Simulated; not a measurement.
# ZrO2 (P2_1/c): band structure with PBE

Aim: the band structure of ZrO2 with PBE.

Program: an electronic-structure code. These are calculated values, not measurements. Logs are shortened: lines on timing, memory, paths and dates and some standing lists are left out, and cuts for length are marked.

**Measured values to compare with.**

“The Role of Oxygen Vacancies in Phase Transition and the Optical Absorption Properties within Nanocrystalline ZrO2”, 2024, pmc:11173411 quotes, for a bulk crystal of ZrO2: band gap 5.83 eV (direct).

The runs below are set against these values where they give the same quantity.

### 1 The crystal as given

Symmetry: P2_1/c, No. 14, monoclinic system. The conventional cell has a = 5.149 Å, b = 5.202 Å, c = 5.323 Å, α = 90.00°, β = 99.16°, γ = 90.00°. Around Zr (site symmetry 1) lie 7 O at 2.05 to 2.27 Å. O (site symmetry 1) is surrounded by 3 Zr at 2.05 to 2.16 Å. O (site symmetry 1) has 4 Zr at 2.15 to 2.27 Å as nearest neighbours.

### 2 Band structure, PBE

Contents of input.yaml:

```yaml
crystal:
  lattice:
    - [5.1487, 0.0, 0.0]
    - [0.0, 5.2023, 0.0]
    - [-0.8477618041, 0.0, 5.2551587544]
  atoms:
    - { symbol: Zr, position: [0.2762, 0.4603, 0.709] }
    - { symbol: Zr, position: [0.7238, 0.9603, 0.791] }
    - { symbol: Zr, position: [0.7238, 0.5397, 0.291] }
    - { symbol: Zr, position: [0.2762, 0.0397, 0.209] }
    - { symbol: O, position: [0.0694, 0.1685, 0.8463] }
    - { symbol: O, position: [0.9306, 0.6685, 0.6537] }
    - { symbol: O, position: [0.9306, 0.8315, 0.1537] }
    - { symbol: O, position: [0.0694, 0.3315, 0.3463] }
    - { symbol: O, position: [0.449, 0.7441, 0.9792] }
    - { symbol: O, position: [0.551, 0.2441, 0.5208] }
    - { symbol: O, position: [0.551, 0.2559, 0.0208] }
    - { symbol: O, position: [0.449, 0.7559, 0.4792] }
hamiltonian:
  xc: pbe
  pseudopotentials: { kind: paw }
kpoints:
  mp_grid: { grid: [4, 4, 4] }
  band_path:
    path:
      - [[0.0, 0.0, 0.0], [0.0, 0.0, 0.5], [-0.433986103, 0.0, 0.5714582014], [-0.5, 0.0, 0.5], [-0.5, 0.5, 0.5], [-0.566013897, 0.5, 0.4285417986], [-0.5, 0.5, 0.0], [-0.5, 0.0, 0.0], [-0.566013897, 0.0, 0.4285417986]]
      - [[-0.433986103, 0.5, 0.5714582014], [0.0, 0.5, 0.5], [0.0, 0.5, 0.0]]
      - [[0.0, 0.0, 0.5], [0.0, 0.5, 0.5]]
    npoints: 10
scf:
  occupations: { method: fermi_dirac, width: 0.05 }
  n_extra_bands: 30
output:
  forces: true
  stress: true
  eigenvalues: true
  fatbands: true
```

Potentials or basis: built-in PAW.

Launch:

```bash
dft run input.yaml --threads 4 --pin off --max-ram 11264MiB --backend cpu --events-out ev --progress --plain --runs-dir out
```

Output:

```text
Warning: RAYON_NUM_THREADS=4 ignored (pool sized by the plan → 4); use --threads N
scf.n_extra_bands = 30 over 48 filled bands (N_el = 96.0): the run solves 78 bands
Engine: dft, aarch64-unknown-linux-gnu
Pseudopotentials: kind: paw
Pseudopotential: Zr, paw, valence charge 12, recommended cutoff 420 eV (normal), Zr.paw
Pseudopotential: O, paw, valence charge 6, recommended cutoff 420 eV (normal), O.paw
Functional definition: PBE
  parameter kappa = 0.804
  parameter beta = 0.06672455060314922
  exchange = pbe_x(kappa = kappa, mu = beta*pi^2/3)
  correlation = pbe_c(beta = beta)
Crystal: 12 atoms, lattice volume = 140.760 Å³
Basis set: ecut = 420 eV, 2755 PW (Γ), exchange–correlation on 72×72×72 points (8 copies of the dense FFT grid, shifted against one another)
Bands: 78, of which v1, the nominal top of the filled ones, is band 48 counted from 1 (47 counted from 0)
Symmetry: 4 space group operations
Space group: P21/c (ITA 14), of the structure as read, at distance tolerance 5.2e-5 Å
k-points: 30 of 64
Non-local potential: Zr, projectors of the file, l = 0: 3, l = 1: 2, l = 2: 2, l = 3: 2
Non-local potential: O, projectors of the file, l = 0: 2, l = 1: 2, l = 2: 1
PAW form: soft (Blöchl's): semilocal exchange-correlation on the pseudo side does not see the compensation charge
PAW one-centre angular grid: Zr, 590 points (default); XC on 64 Gauss nodes
PAW one-centre angular grid: O, 110 points (default); XC on 64 Gauss nodes
Initial density: superposition of atomic densities (neutral atoms: chi_scale 0, normalization atom), corrected by the library's trained network
Initial wavefunctions: pseudopotential atomic-orbital guess
Functional: x = pbe(κ = 0.804, μ = 0.2195149727645171), c = pbe(β = 0.06672455060314922)
SCF iter   1: F=—  HF=-21296.074005 eV  |F-HF|=—  |Δ(HF+E_count)|=         —  Δρ=3.53e-3  dr2=5.92e-3  ethr=1.77e-3  ⟨swp⟩=5.1  Hψ=9316  notcnv=0  defer=365
preconditioner: auto → Resta (q_TF=auto, 2.560 Å⁻¹)  ε∞=3.2  [insulator: Δε(μ)=3.680 eV  Ē_g=20.002 eV  σ=0.050 eV  W_gap=1.00  n_scr=34 (ndim 8)  ℏωp=29.4 eV  f_vac=0.028  D(μ)=0.00/eV (n_scr^D=0)  ε∞_Penn≈3.2]
SCF iter   2: F=—  HF=-21296.074823 eV  |F-HF|=—  |Δ(HF+E_count)|=   8.18e-4  Δρ=1.84e-3  dr2=1.25e-3  ethr=6.17e-6  ⟨swp⟩=2.0  Hψ=4078  notcnv=0  defer=476
SCF iter   3: F=—  HF=-21296.075652 eV  |F-HF|=—  |Δ(HF+E_count)|=   8.29e-4  Δρ=8.29e-4  dr2=3.24e-4  ethr=1.30e-6  ⟨swp⟩=2.0  Hψ=2362  notcnv=0  defer=476
SCF iter   4: F=—  HF=-21296.075974 eV  |F-HF|=—  |Δ(HF+E_count)|=   3.22e-4  Δρ=9.90e-5  dr2=9.01e-6  ethr=3.37e-7  ⟨swp⟩=2.2  Hψ=2669  notcnv=0  defer=476
SCF iter   5: F=—  HF=-21296.075945 eV  |F-HF|=—  |Δ(HF+E_count)|=   2.94e-5  Δρ=7.13e-5  dr2=5.43e-6  ethr=9.38e-9  ⟨swp⟩=2.0  Hψ=2839  notcnv=0  defer=476
SCF iter   6: F=—  HF=-21296.075944 eV  |F-HF|=—  |Δ(HF+E_count)|=   2.49e-7  Δρ=1.23e-5  dr2=1.92e-7  ethr=5.65e-9  ⟨swp⟩=2.0  Hψ=2461  notcnv=0  defer=476
SCF iter   7: F=-21296.075945 eV  HF=-21296.075945 eV  |F-HF|=1.77e-8  |Δ(HF+E_count)|=   2.19e-7  Δρ=3.18e-6  dr2=1.16e-8  ethr=1.04e-10  ⟨swp⟩=10.2  Hψ=10697  notcnv=0
SCF 1 converged in 7 iterations: F = -21296.075945 eV  dr2 = 1.16e-8
NSCF: frozen V_eff on 113 k-points
SCF converged after 7 iterations
Free energy (F): -21296.075945 eV
Harris-Foulkes:  -21296.075945 eV  (|F-HF|=1.77e-8)
Internal energy: -21296.075945 eV  (E = F + TS)
E sigma→0 (E₀):  -21296.075945 eV
Fermi energy:    12.370856 eV
--- Per-component energies (eV) ---
  E_band       = -362.546753
  E_kinetic    = 2751.793230
  E_local      = -5081.027296  (includes V_loc(G=0)·N_el)
  E_nonlocal   = 685.718585
  E_hartree    = 1706.088284
  E_xc         = -1247.475168
  E_vxc        = -1530.684257  (∫ρ·V_xc dr)
  E_paw        = -13076.003231  (= ΣΔE_a)
  E_vpaw       = -600.546624  (= ΣTr[D̂ρ^β])
  E_aug_tail   = 0.019943  (compensation charges beyond the density's cutoff)
  E_ewald      = -7035.190292
  E_smearing   = -0.000000  (= −TS)
  E_closure    = -0.000000  (closes the sum)
  Σ components = -21296.075945   (vs F -21296.075945, Δ=0.00e0)
--- Forces (eV/Å), atoms counted from 1 ---
  atom   1  Zr     0.00151232    -0.11113188     0.08360335
  atom   2  Zr    -0.00151232    -0.11113188    -0.08360335
  atom   3  Zr    -0.00151232     0.11113188    -0.08360335
  atom   4  Zr     0.00151232     0.11113188     0.08360335
  atom   5  O     -0.04976887     0.01127662    -0.07627621
  atom   6  O      0.04976887     0.01127662     0.07627621
  atom   7  O      0.04976887    -0.01127662     0.07627621
  atom   8  O     -0.04976887    -0.01127662    -0.07627621
  atom   9  O     -0.03205396    -0.11193013    -0.03163685
  atom  10  O      0.03205396    -0.11193013     0.03163685
  atom  11  O      0.03205396     0.11193013     0.03163685
  atom  12  O     -0.03205396     0.11193013    -0.03163685
  max |Σ_I F_I| component: 2.78e-17 eV/Å
--- Stress (GPa, compression-positive) ---
        4.790434       0.000000      -0.342345
        0.000000       5.277655       0.000000
       -0.342346       0.000000       4.679205
  P = ⅓ Tr σ = 4.9158 GPa (49.158 kbar)
--- Band table (eV; the first three rows and the last of 30) ---
  k-point 0: bands = ["-37.0017", "-36.9398", "-36.9315", "-36.9314", "-15.6521", "-15.5924", "-15.5845", "-15.2419", "-15.1592", "-15.1026", "-15.0444", "-15.0121", "-14.9747", "-14.9405", "-14.8990", "-14.8224", "-7.0898", "-6.1141", "-5.9509", "-5.8598", "-5.2915", "-5.2137", "-5.0010", "-4.8969", "5.5040", "5.5081", "5.9611", "6.1084", "6.1112", "6.4594", "7.3044", "7.4624", "7.7360", "7.9304", "7.9832", "8.0420", "8.6405", "8.6847", "8.7334", "8.7794", "8.8887", "9.3322", "9.4251", "9.7110", "9.9315", "10.0267", "10.3111", "10.5255", "14.5626", "14.9054", "15.1821", "15.4521", "15.5348", "15.9325", "16.0276", "16.3364", "16.3863", "16.9143", "16.9967", "17.0581", "17.3381", "17.4907", "17.8531", "18.5934", "18.6126", "18.9238", "19.6630", "19.8510", "20.2801", "22.5849", "22.8683", "22.9813", "23.7951", "23.9917", "24.9402", "25.0579", "25.3289", "25.5348"]
  k-point 1: bands = ["-36.9925", "-36.9481", "-36.9322", "-36.9317", "-15.5948", "-15.5385", "-15.4960", "-15.3009", "-15.2473", "-15.0556", "-15.0542", "-15.0340", "-14.9841", "-14.9417", "-14.9125", "-14.9070", "-6.8488", "-6.0435", "-5.9240", "-5.8535", "-5.3642", "-5.2942", "-5.1284", "-4.9672", "5.6517", "5.7981", "6.0832", "6.2553", "6.4909", "6.6791", "7.1066", "7.3680", "7.4401", "7.8505", "7.9543", "8.1337", "8.2818", "8.4886", "8.6015", "8.8237", "9.0369", "9.1260", "9.3365", "9.5992", "9.8951", "9.9600", "10.1421", "10.2911", "14.6312", "14.9297", "14.9493", "15.3624", "15.8433", "15.9410", "16.2900", "16.3360", "16.5534", "16.6232", "17.0895", "17.4477", "17.6132", "17.8185", "17.8935", "18.5431", "18.5653", "19.0478", "19.3561", "19.9032", "20.1393", "21.3584", "23.0934", "23.4828", "23.9894", "24.1486", "24.6964", "25.4104", "25.4782", "25.7690"]
  k-point 2: bands = ["-36.9701", "-36.9701", "-36.9321", "-36.9321", "-15.4449", "-15.4449", "-15.4193", "-15.4193", "-15.2477", "-15.2477", "-15.0156", "-15.0156", "-14.9917", "-14.9917", "-14.9341", "-14.9341", "-6.2873", "-6.2873", "-5.9130", "-5.9130", "-5.3339", "-5.3339", "-5.1808", "-5.1808", "6.0151", "6.0151", "6.4560", "6.4560", "6.7792", "6.7792", "7.1138", "7.1138", "7.4763", "7.4763", "7.7585", "7.7585", "8.1997", "8.1997", "8.7032", "8.7032", "9.0298", "9.0298", "9.4945", "9.4945", "9.7728", "9.7728", "10.0672", "10.0672", "14.7873", "14.7873", "15.0696", "15.0696", "15.9890", "15.9890", "16.4748", "16.4748", "16.5804", "16.5804", "17.2917", "17.2917", "18.0862", "18.0862", "18.4204", "18.4204", "18.6793", "18.6793", "19.7326", "19.7326", "20.0730", "20.0730", "23.4947", "23.4947", "24.2285", "24.2285", "24.8901", "24.8901", "25.9927", "25.9927"]
  k-point 29: bands = ["-36.9589", "-36.9589", "-36.9431", "-36.9431", "-15.6117", "-15.6117", "-15.5619", "-15.5619", "-15.0399", "-15.0399", "-14.9720", "-14.9720", "-14.9591", "-14.9591", "-14.8840", "-14.8840", "-6.4000", "-6.4000", "-6.1560", "-6.1560", "-5.1232", "-5.1232", "-5.0188", "-5.0188", "6.2433", "6.2433", "6.5316", "6.5316", "6.7054", "6.7054", "7.0701", "7.0701", "7.8239", "7.8239", "7.9212", "7.9212", "8.3015", "8.3015", "8.4194", "8.4194", "9.0422", "9.0422", "9.3233", "9.3233", "9.5253", "9.5253", "9.8333", "9.8333", "14.6278", "14.6278", "15.1556", "15.1556", "15.5659", "15.5659", "15.8562", "15.8562", "16.6819", "16.6819", "16.7413", "16.7413", "17.8712", "17.8712", "18.8818", "18.8818", "19.4280", "19.4280", "19.8784", "19.8784", "21.3370", "21.3370", "21.7152", "21.7152", "23.5157", "23.5157", "23.9104", "23.9104", "26.9561", "26.9561"]
```

Wall time 25 s (4 threads of Arm Neoverse V1, shared host); peak memory 0.88 GiB.

What came out:

- Free energy: -21296.0759 eV
- Pressure: 4.9 GPa
- Largest force: 0.139 eV/Å
- Band gap on the k mesh: 3.67 eV, indirect (least direct gap 3.74 eV)
- Band gap along the path: 3.67 eV, indirect (least direct gap 3.72 eV)

Forces in eV/Å, atoms in the order of the input:
```
Zr   0.002 -0.111  0.084
Zr  -0.002 -0.111 -0.084
Zr  -0.002  0.111 -0.084
Zr   0.002  0.111  0.084
O   -0.050  0.011 -0.076
O    0.050  0.011  0.076
O    0.050 -0.011  0.076
O   -0.050 -0.011 -0.076
O   -0.032 -0.112 -0.032
O    0.032 -0.112  0.032
O    0.032  0.112  0.032
O   -0.032  0.112 -0.032
```

Stress tensor (GPa, compression positive):
```
 4.79  0.00 -0.34
 0.00  5.28  0.00
-0.34  0.00  4.68
```

Levels at the corners of the path, in eV from the valence-band top:
| point | band 44 | band 45 | band 46 | band 47 | band 48 | band 49 | band 50 | band 51 | band 52 | band 53 |
| --- | --- | --- | --- | --- | --- | --- | --- | --- | --- | --- |
| Γ | -0.81 | -0.59 | -0.50 | -0.21 | 0.00 | 4.04 | 4.38 | 4.66 | 4.93 | 5.01 |
| Y | -1.03 | -0.75 | -0.75 | -0.46 | -0.46 | 4.26 | 4.26 | 4.54 | 4.54 | 5.46 |
| H | -1.08 | -0.99 | -0.72 | -0.62 | -0.33 | 3.80 | 3.96 | 4.84 | 4.90 | 5.03 |
| C | -1.22 | -0.93 | -0.93 | -0.47 | -0.47 | 3.86 | 3.86 | 4.90 | 4.90 | 5.12 |
| E | -1.20 | -1.00 | -1.00 | -0.69 | -0.69 | 4.10 | 4.10 | 4.63 | 4.63 | 5.04 |
| M1 | -1.25 | -0.99 | -0.99 | -0.67 | -0.67 | 4.11 | 4.11 | 4.66 | 4.66 | 5.02 |
| A | -1.36 | -0.93 | -0.93 | -0.56 | -0.56 | 4.30 | 4.30 | 4.63 | 4.63 | 5.40 |
| X | -0.87 | -0.71 | -0.55 | -0.41 | -0.07 | 3.67 | 4.54 | 4.58 | 4.76 | 5.18 |
| H1 | -1.08 | -0.99 | -0.72 | -0.62 | -0.33 | 3.80 | 3.96 | 4.84 | 4.90 | 5.03 |
| M | -1.25 | -0.99 | -0.99 | -0.67 | -0.67 | 4.11 | 4.11 | 4.66 | 4.66 | 5.02 |
| D | -0.89 | -0.88 | -0.88 | -0.64 | -0.64 | 4.37 | 4.37 | 4.52 | 4.52 | 5.19 |
| Z | -1.03 | -0.82 | -0.82 | -0.43 | -0.43 | 4.52 | 4.52 | 4.90 | 4.90 | 5.26 |
| Y | -1.03 | -0.75 | -0.75 | -0.46 | -0.46 | 4.26 | 4.26 | 4.54 | 4.54 | 5.46 |
| D | -0.89 | -0.88 | -0.88 | -0.64 | -0.64 | 4.37 | 4.37 | 4.52 | 4.52 | 5.19 |

Caveat: the pressure holds a Pulay correction of +0.7 GPa for the finite cutoff.

### 3 Against experiment

Step 2. Measured gap of ZrO2: 5.83 eV (direct; quoted in “The Role of Oxygen Vacancies in Phase Transition and the Optical Absorption Properties within Nanocrystalline ZrO2”, 2024, pmc:11173411). This calculation gives 3.67 eV (-2.16 eV). Spin-orbit coupling on Zr is left out. The value is that of PBE, without temperature or zero-point motion. Semilocal functionals fall short of measured gaps as a rule.
